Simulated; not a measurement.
**BAs: strain and displacement**

```
B As
1.0
     0.00000    2.40963    2.40963
     2.40963    0.00000    2.40963
     2.40963    2.40963    0.00000
B As
1 1
Cartesian
  3.6144 3.6144 3.6144
  0.0000 0.0000 0.0000
```

Atoms are numbered in the order listed.

Structure from Materials Project entry mp-10044 (possibly hypothetical), not relaxed further.

The calculation used DFT, LDA, PAW with the program's default frozen-core files, scalar-relativistic.

Settings: a Γ-centred 11×11×11 k mesh, Fermi–Dirac smearing of 0.01 eV, cutoff 420 eV, no spin polarisation; the PAW files were made with PBE, and the program remakes their frozen cores for this functional.

The unchanged cell is at -7.19 GPa.

Semilocal functionals give too small gaps.

x, y and z are the Cartesian axes of the cell as listed; fractional coordinates follow a strain, and an engineering shear is twice the off-diagonal strain component.

Vzz stands for the principal value of largest size of the field-gradient tensor, whatever its axis.

(1) One change gave: energy change +12.1 meV/atom; stress change (xx, yy, zz, yz, xz, xy) 3.20, 3.20, -6.40, 0.00, 0.00, 0.00 GPa, compression positive; Vzz in 10²¹ V/m²: B1 0 → 0.05 (η = 0.00), As2 0 → 0.61 (η = 0.00); gap on the k mesh 1.18 → 0.85 eV. Which change was it?
A. atom 2 (As) moved by (0.0000, 0.0000, 0.1200) Å
B. equal xy, yz and zx engineering shear strains of +1.5 %
C. z strained by +3 % at fixed volume

## Answers

(1) C. For equal xy, yz and zx engineering shear strains of +1.5 %: energy change +4.3 meV/atom; stress change (xx, yy, zz, yz, xz, xy) 0.12, 0.12, 0.12, -2.21, -2.21, -2.21 GPa, compression positive; change of the force on As2 (-0.070, -0.070, -0.070) eV/Å; Vzz in 10²¹ V/m²: B1 0 → 0.16 (η = 0.00), As2 0 → 1.73 (η = 0.00); gap on the k mesh 1.18 → 1.16 eV. For atom 2 (As) moved by (0.0000, 0.0000, 0.1200) Å: energy change +54.4 meV/atom; stress change (xx, yy, zz, yz, xz, xy) 1.20, 1.20, 0.19, 0.00, 0.00, -3.77 GPa, compression positive; change of the force on As2 (0.000, 0.000, -1.797) eV/Å; Vzz in 10²¹ V/m²: B1 0 → -0.21 (η = 0.74), As2 0 → -2.80 (η = 0.74); gap on the k mesh 1.18 → 0.20 eV.

Run times: 4 timed runs behind this (inputs of 2 atoms) took 5.2 to 22 s of wall time each, on one thread of Arm Neoverse V1. Launch command: `dft run input.yaml --threads 1 --pin off --max-ram 2048MiB --backend cpu --events-out ev --progress --plain --runs-dir out`. The hosts were shared, and the program was a development build.
